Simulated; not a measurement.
**Density of states of Rb₃Bi**

Space group Fm-3m (No. 225). a = 9.017 Å, b = 9.017 Å, c = 9.017 Å, α = 90.00°, β = 90.00°, γ = 90.00°
```tsv
atom	site	symmetry	x	y	z
Rb	8c	-43m	0.2500	0.2500	0.7500
Rb	4b	m-3m	0.5000	0.0000	0.0000
Bi	4a	m-3m	0.0000	0.0000	0.0000
```

The runs use the primitive cell with vectors (0.000, 4.508, 4.508), (4.508, 0.000, 4.508), (4.508, 4.508, 0.000) Å, to which the k mesh refers.

Structure from Materials Project entry mp-23304 (possibly hypothetical), not relaxed further.

No spin–orbit coupling, which matters for the heavy atoms here.

The calculation used DFT, r2SCAN, all-electron LAPW, scalar-relativistic.

Numerical set-up: a Γ-centred 8×8×8 k mesh, Fermi–Dirac smearing of 0.05 eV, basis error target 1 meV/atom, no spin polarisation.

States per eV and cell, averaged over 0.6 eV, from -12.4 to 4.2 eV, with energies (bin centres) from the valence-band top; empty bins are left out. The partial columns, the largest 3 alone, are projections on Löwdin-orthogonalised atomic shells (those that the program's projection atoms carry: the occupied ones and, for some elements, an empty d or f shell; other empty shells have no column), summed over atoms of an element. Weights on diffuse s and p shells depend on that basis and aren't pure angular character.

```json
{"E (eV)": "-12.2", "total": "20.00", "Rb 4p": "19.80", "Bi 6p": "0.06", "Rb 5s": "0.09"}
{"E (eV)": "-9.2", "total": "1.40", "Rb 4p": "0.03", "Bi 6p": "0.00", "Rb 5s": "0.16"}
{"E (eV)": "-8.6", "total": "1.93", "Rb 4p": "0.04", "Bi 6p": "0.00", "Rb 5s": "0.07"}
{"E (eV)": "-0.8", "total": "3.30", "Rb 4p": "0.05", "Bi 6p": "2.03", "Rb 5s": "1.08"}
{"E (eV)": "-0.2", "total": "6.70", "Rb 4p": "0.08", "Bi 6p": "5.89", "Rb 5s": "0.39"}
{"E (eV)": "1.0", "total": "0.06", "Rb 4p": "0.00", "Bi 6p": "0.01", "Rb 5s": "0.03"}
{"E (eV)": "1.6", "total": "0.27", "Rb 4p": "0.00", "Bi 6p": "0.07", "Rb 5s": "0.15"}
{"E (eV)": "2.2", "total": "2.77", "Rb 4p": "0.03", "Bi 6p": "0.31", "Rb 5s": "1.94"}
{"E (eV)": "2.8", "total": "3.65", "Rb 4p": "0.02", "Bi 6p": "0.22", "Rb 5s": "1.81"}
{"E (eV)": "3.4", "total": "4.69", "Rb 4p": "0.01", "Bi 6p": "0.23", "Rb 5s": "1.26"}
{"E (eV)": "4.0", "total": "7.32", "Rb 4p": "0.00", "Bi 6p": "0.13", "Rb 5s": "0.43"}
```

Q: Which of the resolved shells contributes most in the top eV of the valence band?

A: Bi 6p, with 81 % of all states there; Rb 5s follows with 13 %.

Timing: the run behind this (4 atoms in its input) took 46 s of wall time on one thread of Arm Neoverse V2. Launch command: `dft run input.yaml --threads 1 --pin off --max-ram 4096MiB --backend cpu --events-out ev --progress --plain --runs-dir out`. The host was shared, and the program was a development build.
